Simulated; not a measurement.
A crystal relaxed with r2SCAN in a plane-wave code has space group C2 (No. 5) and a = 8.843 Å, b = 12.527 Å, c = 8.837 Å, β = 90.1°.

```json
{"atom": "In", "site": "2a", "x": "0.5000", "y": "0.9896", "z": "0.0000"}
{"atom": "In", "site": "2b", "x": "0.5000", "y": "0.5097", "z": "0.5000"}
{"atom": "In", "site": "2b", "x": "0.5000", "y": "0.9995", "z": "0.5000"}
{"atom": "In", "site": "4c", "x": "0.2617", "y": "0.7498", "z": "0.2414"}
{"atom": "Cu", "site": "2a", "x": "0.5000", "y": "0.5009", "z": "0.0000"}
{"atom": "Xx", "site": "4c", "x": "0.7687", "y": "0.8740", "z": "0.0196"}
{"atom": "Xx", "site": "4c", "x": "0.2479", "y": "0.8628", "z": "0.5234"}
{"atom": "Xx", "site": "4c", "x": "0.4763", "y": "0.6267", "z": "0.7678"}
{"atom": "Xx", "site": "4c", "x": "0.4793", "y": "0.1369", "z": "0.2476"}
```

The r2SCAN gap is direct at Γ: 0.53 eV. HSE06 gives a direct gap of 0.98 eV at Γ. Meshes: r2SCAN 4×4×4, HSE06 2×2×2.

Q: Which element is Xx?
A. Se
B. Te
C. S
D. O

A: B. Xx is Te: a 14-atom cell of In5CuTe8 (C2) from a materials database. In has 4 Te at 2.79–2.87 Å; In has 4 Te at 2.82 Å; In has 4 Te at 2.78–2.87 Å; Cu has 4 Te at 2.60 Å; Te has 1 Cu at 2.60 Å and 2 In at 2.79 Å; Te has 3 In at 2.82–2.87 Å; Te has 1 Cu at 2.60 Å and 2 In at 2.78–2.79 Å (further sites aren't listed).

Calculated for a static, non-magnetic cell.

Spin-orbit coupling is left out, which matters wherever the heavy atoms make up the band edges.

The meshes of the hybrids are coarse, so their gaps aren't converged to the digits shown.

Cost: 6 timed runs behind this (inputs of 14 atoms) took 13 s to 2.2 min of wall time each (median 35 s), on one NVIDIA H100 GPU, with 2 threads of AMD EPYC 7R13 (Zen 3). Of these: r2SCAN single point, 17 s; r2SCAN relaxation, 39 s; HSE06 single point, 2.2 min. Each time covers all that its run computed. The hosts were shared with other jobs. The program was a development build.
